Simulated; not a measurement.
# BaMn2Sb2 (I4/mmm): single point with PBE

Aim: the single point of BaMn2Sb2 with PBE.

Everything below comes from runs of the program. Logs are shortened: lines on timing, memory, paths and dates and some standing lists are left out, and cuts for length are marked.

### Step 1. The structure

Symmetry: I4/mmm, No. 139, tetragonal system. The conventional cell has a = 4.530 Å, b = 4.530 Å, c = 12.944 Å, α = 90.00°, β = 90.00°, γ = 90.00°. Around Ba (site symmetry 4/mmm) lie 8 Sb at 3.66 Å and 8 Mn at 3.95 Å. Sb (site symmetry 4mm) is surrounded by 4 Mn at 2.70 Å. Around Mn (site symmetry -4m2) lie 4 Sb at 2.70 Å.

The cell is a database's computed one.

### Step 2. Single point, PBE, collinear spin, ferromagnetic start

Input file input.yaml:

```yaml
crystal:
  lattice:
    - [-2.265153, 2.265153, 6.471912]
    - [2.265153, -2.265153, 6.471912]
    - [2.265153, 2.265153, -6.471912]
  atoms:
    - { symbol: Ba, position: [0.0, 0.0, 0.0] }
    - { symbol: Sb, position: [0.363767, 0.363767, 0.0] }
    - { symbol: Sb, position: [0.636233, 0.636233, 0.0] }
    - { symbol: Mn, position: [0.25, 0.75, 0.5], spin: 4.0 }
    - { symbol: Mn, position: [0.75, 0.25, 0.5], spin: 4.0 }
hamiltonian:
  xc: pbe
  pseudopotentials: { kind: paw }
magnetization:
  spin_polarized: true
kpoints:
  mp_grid: { grid: [8, 8, 8] }
scf:
  occupations: { method: fermi_dirac, width: 0.05 }
basis:
  ecutwfc: "500 eV"
output:
  forces: true
  stress: true
  eigenvalues: true
```

Potentials or basis: built-in PAW.

The run is started by

```console
dft run input.yaml --threads 2 --pin off --max-ram 5120MiB --backend cpu --events-out ev --progress --plain --runs-dir out
```

Log:

```text
Warning: RAYON_NUM_THREADS=2 ignored (pool sized by the plan → 2); use --threads N
basis.fft_grid_basis auto: the FFT boxes are laid along the combinations [[1, 0, 1], [0, 1, 1], [0, 0, 1]] of the cell's own vectors, 4.530, 4.530 and 7.221 Å long. The dense box has 36×36×54 points. Along the cell's own vectors, as sized, it would have 54×54×54, 2.25 times as many. Of the 16 symmetry operations that the crystal satisfies within crystal.symmetry.tolerance (time reversal apart; of a slab, those that keep its plane) the dense box along the cell's own vectors carries 16, and the one as laid loses 12 of those. basis.fft_grid_basis: typed keeps the cell's own vectors: state it where this run's energies or levels are differenced outside the engine with another run's, or held beside a run that keeps those vectors.
Engine: dft, x86_64-unknown-linux-gnu
Pseudopotentials: kind: paw
Pseudopotential: Ba, paw, valence charge 10, recommended cutoff 420 eV (normal), Ba.paw
Pseudopotential: Sb, paw, valence charge 15, recommended cutoff 420 eV (normal), Sb.paw
Pseudopotential: Mn, paw, valence charge 15, recommended cutoff 420 eV (normal), Mn.paw
Functional definition: PBE
  parameter kappa = 0.804
  parameter beta = 0.06672455060314922
  exchange = pbe_x(kappa = kappa, mu = beta*pi^2/3)
  correlation = pbe_c(beta = beta)
Crystal: 5 atoms, lattice volume = 132.827 Å³
Basis set: ecut = 500 eV, 3387 PW (Γ), FFT grids on a1+a3, a2+a3, a3, exchange–correlation on 72×72×108 points (8 copies of the dense FFT grid, shifted against one another)
Bands: 47, of which v1, the nominal top of the filled ones, is band 35 counted from 1 (34 counted from 0)
Symmetry: 16 space group operations
Space group: I4/mmm (ITA 139), of the structure as read, at distance tolerance 5.1e-5 Å
Magnetic group: BNS 139.531 (UNI 1191), of the structure as read, at distance tolerance 5.1e-5 Å
k-points: 59 of 512
Non-local potential: Ba, projectors of the file, l = 0: 3, l = 1: 2, l = 2: 2, l = 3: 2
Non-local potential: Sb, projectors of the file, l = 0: 2, l = 1: 2, l = 2: 2, l = 3: 2
Non-local potential: Mn, projectors of the file, l = 0: 3, l = 1: 2, l = 2: 3, l = 3: 1
PAW form: soft (Blöchl's): semilocal exchange-correlation on the pseudo side does not see the compensation charge
PAW one-centre angular grid: Ba, 194 points (default); XC on 64 Gauss nodes
PAW one-centre angular grid: Sb, 590 points (default); XC on 64 Gauss nodes
PAW one-centre angular grid: Mn, 590 points (default); XC on 64 Gauss nodes
Initial density: superposition of atomic densities (chi_scale 0.1, normalization cell, long waves kept (reshape's long-wave potential 0.01 eV rms))
Starting moments: Σ|m| = 8 μB on 2 of 5 sites
[... 22 lines left out ...]
SCF converged after 13 iterations
Magnetization: 7.6719 μB (38.8360 up, 31.1640 down)
Absolute magnetization: 8.1118 μB (∫|ρ↑−ρ↓|, with the PAW one-centre terms)
Spin contamination: 0.2872 ħ² per cell (⟨S²⟩ above its minimum at these occupations)
Per-site moments (μB) at R_I (Å): [(0.05111454273152021, 1.5083817653356155), (-0.05312993517988781, 1.1144685909471637), (-0.0531299351798882, 1.1144685909471637), (3.605116193929773, 1.1144685909471637), (3.605116193929773, 1.1144685909471637)]
Free energy (F): -26717.714260 eV
Harris-Foulkes:  -26717.714260 eV  (|F-HF|=4.14e-8)
Internal energy: -26717.675329 eV  (E = F + TS)
E sigma→0 (E₀):  -26717.694794 eV
Entropy (-TS):   -0.038931 eV (-7.786 meV/atom)
Fermi energy:    10.720894 eV
--- Per-component energies (eV) ---
  E_band       = -943.167762
  E_kinetic    = 1188.843962
  E_local      = -9375.091183  (includes V_loc(G=0)·N_el)
  E_nonlocal   = 1282.983967
  E_hartree    = 4110.516823
  E_xc         = -669.424588
  E_vxc        = -615.443718  (∫ρ·V_xc dr)
  E_paw        = -16990.945350  (= ΣΔE_a)
  E_vpaw       = -1645.513018  (= ΣTr[D̂ρ^β])
  E_aug_tail   = -0.000011  (compensation charges beyond the density's cutoff)
  E_ewald      = -6264.558950
  E_smearing   = -0.038931  (= −TS)
  E_closure    = 0.000000  (closes the sum)
  Σ components = -26717.714260   (vs F -26717.714260, Δ=0.00e0)
--- Forces (eV/Å), atoms counted from 1 ---
  atom   1  Ba     0.00000000     0.00000000     0.00000000
  atom   2  Sb    -0.00000000     0.00000000     0.02878912
  atom   3  Sb     0.00000000     0.00000000    -0.02878912
  atom   4  Mn    -0.00000000     0.00000000     0.00000000
  atom   5  Mn     0.00000000     0.00000000     0.00000000
  max |Σ_I F_I| component: 6.94e-18 eV/Å
--- Stress (GPa, compression-positive) ---
        0.096943       0.000000       0.000000
        0.000000       0.096943       0.000000
        0.000000       0.000000       0.312170
  P = ⅓ Tr σ = 0.1687 GPa (1.687 kbar)
--- Band table (eV; the first three rows and the last of 118) ---
  k-point 0 ↑: bands = ["-70.3478", "-70.3446", "-39.2792", "-39.2749", "-39.0330", "-39.0330", "-39.0101", "-39.0101", "-17.9345", "-17.9345", "-17.9319", "-17.9300", "-17.9300", "-17.9102", "-17.9025", "-17.9007", "-17.8778", "-17.8750", "-17.4262", "-2.7076", "-2.6153", "-2.6153", "0.1040", "1.8528", "5.7096", "7.1446", "7.1446", "7.3885", "7.6877", "7.8834", "7.8834", "8.2573", "8.4003", "8.7964", "9.1456", "9.1456", "9.3307", "10.8666", "11.5544", "11.5544", "12.7616", "12.9061", "13.1892", "13.9250", "14.2917", "14.6542", "15.1221"]
  k-point 1 ↑: bands = ["-70.3475", "-70.3448", "-39.2789", "-39.2752", "-39.0333", "-39.0293", "-39.0138", "-39.0098", "-17.9362", "-17.9346", "-17.9315", "-17.9304", "-17.9298", "-17.9099", "-17.9017", "-17.9003", "-17.8779", "-17.8753", "-17.4212", "-2.6880", "-2.6851", "-2.6499", "0.3174", "1.8120", "5.9092", "6.9118", "7.2083", "7.4646", "7.4744", "7.7657", "7.9364", "8.2799", "8.3993", "8.6924", "8.7081", "9.0323", "9.5397", "10.3826", "10.6766", "12.3664", "12.7806", "13.4244", "13.6575", "13.9686", "14.6533", "14.9827", "15.0879"]
  k-point 2 ↑: bands = ["-70.3470", "-70.3454", "-39.2781", "-39.2759", "-39.0342", "-39.0227", "-39.0205", "-39.0091", "-17.9388", "-17.9348", "-17.9314", "-17.9310", "-17.9293", "-17.9092", "-17.9000", "-17.8994", "-17.8794", "-17.8761", "-17.4091", "-2.8021", "-2.7324", "-2.6365", "0.7687", "1.7589", "5.9895", "6.6378", "6.8403", "7.3881", "7.6688", "7.9190", "7.9892", "8.1659", "8.2821", "8.5001", "8.5273", "8.7014", "9.5566", "9.8612", "10.1358", "12.0670", "13.1828", "13.5872", "13.6179", "13.9172", "14.5029", "14.9702", "15.8460"]
  k-point 58 ↓: bands = ["-66.4817", "-66.4780", "-35.3748", "-35.3693", "-35.2965", "-35.2965", "-35.2686", "-35.2686", "-17.9474", "-17.9474", "-17.9466", "-17.9392", "-17.9392", "-17.9237", "-17.9128", "-17.9096", "-17.8947", "-17.8933", "-17.4040", "-2.7572", "-2.5691", "-2.5691", "0.8519", "1.0587", "7.4000", "8.3529", "8.5975", "8.5975", "8.6293", "8.6293", "10.3108", "10.4204", "10.6338", "11.9918", "11.9918", "12.0830", "12.2698", "12.6911", "12.7422", "13.4711", "13.4711", "14.1591", "14.3323", "14.6012", "15.2805", "15.2805", "15.3202"]
```

It took 29 s on 2 threads of AMD EPYC 7B13 (Zen 3), shared host; peak memory 0.99 GiB.

What came out:

* Free energy: -26717.7143 eV
* Pressure: 0.2 GPa
* Largest force: 0.029 eV/Å
* Band gap on the k mesh: none (metal or under the smearing width)
* Net moment: 7.67 μB per cell
* Absolute moment: 8.11 μB per cell
* Site moments: Ba +0.05; Sb -0.05; Mn +3.61 μB

Forces on the atoms (eV/Å):
```
Ba   0.000  0.000  0.000
Sb   0.000  0.000  0.029
Sb   0.000  0.000 -0.029
Mn   0.000  0.000  0.000
Mn   0.000  0.000  0.000
```

Caveat: the magnetic or orbital state may not be the lowest; only a ferromagnetic start was run, and an antiferromagnetic order may lie lower in energy. Spin-orbit coupling is left out, which matters for the levels of Ba, Sb.
